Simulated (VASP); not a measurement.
Wanted: the native input for a VASP 6.6.1 run.

| Item | Value |
| --- | --- |
| Task | single point |
| Functional | r2SCAN |
| Potentials or basis | VASP PAW PBE potentials, release 64 (B, As) |
| Cutoff | 520 eV |
| k mesh | 10 × 10 × 10 |
| Occupations | gaussian, width 0.05 eV |
| Spin | no spin polarisation |
| Dipole correction | no |
| Further INCAR settings | ALGO = Normal; EDIFF = 1e-06; NBANDS = 11 |

The system is BAs.

```
B As
1.0
     0.00000    2.38850    2.38850
     2.38850    0.00000    2.38850
     2.38850    2.38850    0.00000
B As
1 1
Cartesian
  0.0000 0.0000 0.0000
  3.5827 3.3328 3.5828
```

Measurements of this composition are mostly on another form, of space group No. 216.

The cell isn't the ideal one: all As atoms moved -0.250 Å, as atom 2 along Cartesian [0 1 0].

One way to write it, as run:

POSCAR

```
BAs
1.0
    0.0000000000      2.3885000000      2.3885000000
    2.3885000000      0.0000000000      2.3885000000
    2.3885000000      2.3885000000      0.0000000000
B As
1 1
Direct
    0.0000000000      0.0000000000      0.0000000000
    0.6976658991      0.8023341009      0.6976658991
```

INCAR.step1

```
SYSTEM = BAs
  PREC = Accurate
  ENCUT = 520
  ISMEAR = 0
  SIGMA = 0.05
  LREAL = .False.
  LASPH = .True.
  NELM = 100
  NBANDS = 11
  GGA = PE
  ALGO = Normal
  EDIFF = 1E-4
  LWAVE = .True.
  LCHARG = .False.
```

INCAR.step2

```
SYSTEM = BAs
  PREC = Accurate
  ENCUT = 520
  EDIFF = 1E-6
  ISMEAR = 0
  SIGMA = 0.05
  LREAL = .False.
  LASPH = .True.
  NELM = 100
  ALGO = Normal
  ISIF = 2
  LWAVE = .False.
  LCHARG = .True.
  METAGGA = R2SCAN
  LMIXTAU = .True.
  LELF = .True.
  LVHAR = .True.
  NBANDS = 11
  ISTART = 1
```

KPOINTS

```
Automatic mesh
0
Gamma
  10 10 10
  0 0 0
```

Potentials or basis: VASP PAW PBE potentials, release 64 (B, As).

The run is started by

```sh
$ cat potpaw_PBE.64/B/POTCAR potpaw_PBE.64/As/POTCAR > POTCAR
$ cp INCAR.step1 INCAR
$ mpirun -np 1 vasp_std > vasp.out
$ cp INCAR.step2 INCAR
$ mpirun -np 1 vasp_std > vasp.out
```

It gave:

```yaml
Pressure: 5.0 GPa
Largest_force: 3.932 eV/Å
Band_gap_on_the_k_mesh: none (metal or under the smearing width)
```

Caveat: the PAW data sets were made with another functional, which shifts forces and pressure a little.

Wall time 2.2 min on 1 thread of Intel(R) Xeon(R) 6975P-C (Granite Rapids), on a shared host, peak memory 0.2 GiB.
